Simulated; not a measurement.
**Nb2O5: energy along a strain**

Nb2O5, C2/m, a = 12.868 Å, b = 3.820 Å, c = 3.958 Å, β = 90.7°. The structure is a Materials Project entry; whether it is the stable form wasn't checked. The program: PBEsol, PAW, 420 eV, Γ-centred 8×8×8 mesh on 7 atoms, Gaussian smearing 0.05 eV; no spin polarisation. Cell vectors (Å): 6.434 -1.910 0.010; 6.434 1.910 0.010; -0.052 0.000 3.958. The cell is strained by x per cent times the pattern (0 0 0 0 1 0) in the order xx yy zz yz xz xy (engineering shears), with fractional coordinates held. y is the free energy over the start, V0 = 13.899 Å³/atom. Points with a strain past 8.5 % were computed too (3) and aren't used here.

| x (%) | y (meV/atom) |
| --- | --- |
| -7.50 | ? |
| -5.00 | 6.28 |
| -2.50 | 1.57 |
| 0.00 | 0.00 |
| 2.50 | 1.57 |
| 5.00 | 6.32 |
| 7.50 | 14.28 |

Problem. Fit y = c2 x² + c3 x³ to the other rows, get the stiffness along the pattern, and predict the missing energy.

Solution. Least squares on the rows shown. y = 0.2521 x² + 0.0002184 x³. The clamped-ion stiffness p·C·p = 2 × 2.521 eV × 160.2 / 13.899 Å³ = 58 GPa, which is C55 in these axes. At x = -7.50 the fit asked for gives 14.09 meV/atom. The run gave 14.11 meV/atom, so the fit is 0.02 meV/atom too low, a small miss on the scale of the series.

Run times: 10 of the runs behind this (PBEsol single point; inputs of 7 atoms) needed 6.8 to 21 s of wall time each (median 7.1 s), on 2 threads of Intel Xeon 6975P-C (Granite Rapids) or Intel Xeon at 2.7 GHz. Launch command: `dft run input.yaml --threads 2 --pin off --max-ram 5120MiB --backend cpu --events-out ev --progress --plain --runs-dir out`. The hosts were shared with other jobs. The program was a development build.
